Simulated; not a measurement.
# LiNbO2: the band gap up the ladder of functionals

The task here is to estimate one member of a computed series from the others.

The runs shown are made with an electronic-structure code. PAW datasets, plane waves. Spin-unpolarised throughout; all numbers are computed.

**The system as given**

The cell was relaxed beforehand with r2SCAN.

Space group P6_3/mmc (No. 194), hexagonal; a = 2.903 Å, c = 10.435 Å in the conventional setting, 9.52 Å³ an atom. Li has 6 O at 2.11 Å; Nb has 6 O at 2.14 Å; O has 3 Li at 2.11 Å and 3 Nb at 2.14 Å.

The structure in full:

```cif
data_structure
_symmetry_space_group_name_H-M 'P6_3/mmc'
_symmetry_Int_Tables_number 194
_cell_length_a 2.9032
_cell_length_b 2.9032
_cell_length_c 10.4352
_cell_angle_alpha 90.000
_cell_angle_beta 90.000
_cell_angle_gamma 120.000
_cell_volume 76.17
loop_
_atom_site_label
_atom_site_type_symbol
_atom_site_symmetry_multiplicity
_atom_site_Wyckoff_symbol
_atom_site_fract_x
_atom_site_fract_y
_atom_site_fract_z
_atom_site_occupancy
Li1 Li 2 a 0.00000 0.00000 0.00000 1
Nb1 Nb 2 d 0.33333 0.66667 0.75000 1
O1 O 4 f 0.33333 0.66667 0.12318 1
```

Set-up of the first run:

Input file input.yaml:

```yaml
crystal:
  lattice:
    - [2.9032350221, 0.0, 0.0]
    - [-1.4516175111, 2.5142752823, 0.0]
    - [0.0, 0.0, 10.4352469409]
  atoms:
    - { symbol: Li, position: [0.0, 0.0, 0.0] }
    - { symbol: Li, position: [0.0, 0.0, 0.5] }
    - { symbol: Nb, position: [0.3333333333, 0.6666666667, 0.75] }
    - { symbol: Nb, position: [0.6666666667, 0.3333333333, 0.25] }
    - { symbol: O, position: [0.3333333333, 0.6666666667, 0.1231797363] }
    - { symbol: O, position: [0.3333333333, 0.6666666667, 0.3768202637] }
    - { symbol: O, position: [0.6666666667, 0.3333333333, 0.6231797363] }
    - { symbol: O, position: [0.6666666667, 0.3333333333, 0.8768202637] }
kpoints:
  mp_grid: { grid: [12, 12, 4] }
  band_path:
    path:
      - [[0.0, 0.0, 0.0], [0.5, -5.787074054662e-18, 0.0], [0.3333333333333, 0.3333333333333, 0.0], [0.0, 0.0, 0.0], [0.0, 0.0, 0.5], [0.5, -5.787074054662e-18, 0.5], [0.3333333333333, 0.3333333333333, 0.5], [0.0, 0.0, 0.5]]
      - [[0.5, -5.787074054662e-18, 0.5], [0.5, -5.787074054662e-18, 0.0]]
      - [[0.3333333333333, 0.3333333333333, 0.5], [0.3333333333333, 0.3333333333333, 0.0]]
    npoints: 10
hamiltonian:
  xc: pbe
scf:
  occupations: { method: fermi_dirac, width: 0.02 }
  n_extra_bands: 6
output:
  forces: true
  stress: true
  eigenvalues: true
  write_density: true
  write_potential: true
  elf: true
  volumetric_format: npy
```

On the command line:

```bash
dft run input.yaml --threads 4 --pin off --max-ram 6451MiB --backend cpu --events-out ev --progress --plain --runs-dir out
```

Among the steps run: PBE band path; Single point with r2SCAN; HSE06 at the same geometry; Single point with PBE+SOC; PBE0.

One table of the session follows, with a row left open; its other results are not shown here.

| level | gap (eV) |
| --- | --- |
| PBE | 1.66 |
| r2SCAN | 1.84 |
| HSE06 | ? |
| PBE+SOC | 1.61 |
| PBE0 | 3.11 |

Estimate the missing values for HSE06.

The run gave: gap (eV): 2.41. In the column «gap (eV)» it lies between r2SCAN (1.84) and PBE0 (3.11).

Meshes: PBE 12×12×4, r2SCAN 12×12×4, HSE06 6×6×2, PBE+SOC 12×12×4, PBE0 6×6×2

PBE+SOC gives the least gap, 1.61 eV, and PBE0 the largest, 3.11 eV. PBE reaches 69 % of the HSE06 value, and r2SCAN 77 %. PBE0 lies 0.70 eV above HSE06, which differs from it by screening the long-range exchange.

Limits of these values: Warnings in the runs' records: stress exchange threshold loose, stress scf threshold loose.

Cost: 5 timed runs behind this (inputs of 8 atoms) took 4 to 39 s of wall time each (median 20 s), on 4 threads of Arm Neoverse V2. Among them: PBE band structure, 4 s; r2SCAN single point, 5.8 s; PBE0 single point, 37 s; HSE06 single point, 39 s. The times give a sense of scale, and aren't a controlled comparison. The hosts were shared, and the program was a development build.
